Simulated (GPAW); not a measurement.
A run of GPAW 26.7.0 is set up as follows.

Contents of run.py:

```python
from ase import Atoms
from ase.filters import FrechetCellFilter
from ase.io import write
from ase.optimize import BFGS
from ase.units import GPa
from gpaw import GPAW, PW, setup_paths

setup_paths.insert(0, '.')

atoms = Atoms(['Pt', 'Pt'],
              cell=[[2.7606656158, 0.0, 0.0],
                    [-1.3803328079, 2.3908065546, 0.0],
                    [0.0, 0.0, 4.792134]],
              scaled_positions=[[0.3333333333, 0.6666666667, 0.25],
                                [0.6666666667, 0.3333333333, 0.75]],
              pbc=True)

calc = GPAW(mode=PW(600),
            xc='PBEsol',
            kpts={'size': (8, 8, 4), 'gamma': True},
            occupations={'name': 'fermi-dirac', 'width': 0.05},
            nbands=29,
            convergence={'density': 1e-05, 'forces': 0.0001},
            maxiter=150,
            txt='gpaw.txt')
atoms.calc = calc
opt = BFGS(FrechetCellFilter(atoms, scalar_pressure=20 * GPa), trajectory='relax.traj', logfile='-')
done = opt.run(fmax=0.02, steps=60)
calc.write('gs.gpw')
write('result.traj', atoms)
print('Converged:', done)
print('Cell:', atoms.cell.cellpar().round(4))
print('Volume:', round(atoms.get_volume(), 4))
print(atoms.get_scaled_positions().round(5))
```

Potentials or basis: PAW data sets generated in the run's folder for this functional, pw.

The run is started by

```console
$ gpaw-setup -f PBEsol Pt
$ OMP_NUM_THREADS=1 python run.py
```

Q: What does it give for the relaxed volume?

A: 14.23 Å³/atom.

Q: Predict the space group after relaxing (to 0.05 Å).

A: P6_3/mmc (No. 194).

Q: Estimate the relaxed cell.

A: a = 2.691 Å, b = 2.691 Å, c = 4.538 Å, α = 90.00°, β = 90.00°, γ = 120.00°.

Q: Predict the band gap on the k mesh.

A: None (metal or under the smearing width).

Final structure:
```
Pt
1.0
     2.69120    0.00000    0.00000
    -1.34560    2.33065    0.00000
     0.00000    0.00000    4.53771
Pt
2
Direct
  0.33333 0.66667 0.25000
  0.66667 0.33333 0.75000
```

Caveat: the real-space grid changes only in steps as the cell moves. Spin-orbit coupling is left out, which matters for the levels of Pt.

Cost: the PBEsol cell relaxation behind this (2 atoms in its input) took 46 s of wall time on one thread of AMD EPYC 9R45 (Zen 5). The host was shared, so the time is rough.
